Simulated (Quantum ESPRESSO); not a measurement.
# NbB2: Hubbard U from linear response under several settings

```
CELL_PARAMETERS angstrom
3.08600 0.00000 0.00000
-1.54300 2.67255 0.00000
0.00000 0.00000 3.30600
ATOMIC_POSITIONS crystal
Nb 0.00000 0.00000 0.00000
B 0.66667 0.33333 0.50000
B 0.33333 0.66667 0.50000
```

All runs used Quantum ESPRESSO 7.5; potentials PseudoDojo 0.4.1 SR PBE standard; k mesh 8 × 8 × 6; given cell; no spin polarisation; cutoff 1116 eV; occupations cold, width 0.2 eV.

| level | projectors | U typed (eV) | q mesh | with V | state | U computed (eV) |
| --- | --- | --- | --- | --- | --- | --- |
| PBE+U | ortho-atomic | 0.0 | 2 × 2 × 2 | no | metal | Nb 3.3 |
| PBE+U | ortho-atomic | 2.0 | 2 × 2 × 2 | no | metal | ? |
| PBE+U | ortho-atomic | 4.0 | 2 × 2 × 2 | no | metal | Nb 3.3 |
| PBE+U | ortho-atomic | 6.0 | 2 × 2 × 2 | no | metal | Nb 3.2 |
| PBE+U | ortho-atomic | 8.0 | 2 × 2 × 2 | no | metal | Nb 3.3 |

Problem. What stands in the row left open?

Solution. U computed Nb 3.3 eV.

Caveats: U without spin polarisation on a metal has little footing; the U is typed as a test and isn't derived for this compound.

For the row left open. Caveat: the k mesh is coarse; U without spin polarisation on a metal has little footing; the U is typed as a test and isn't derived for this compound.

Timing: 5 timed runs behind this (inputs of 3 atoms) took 2 min of wall time each, on 4 MPI ranks of Arm Neoverse V2. The hosts were shared with other jobs.
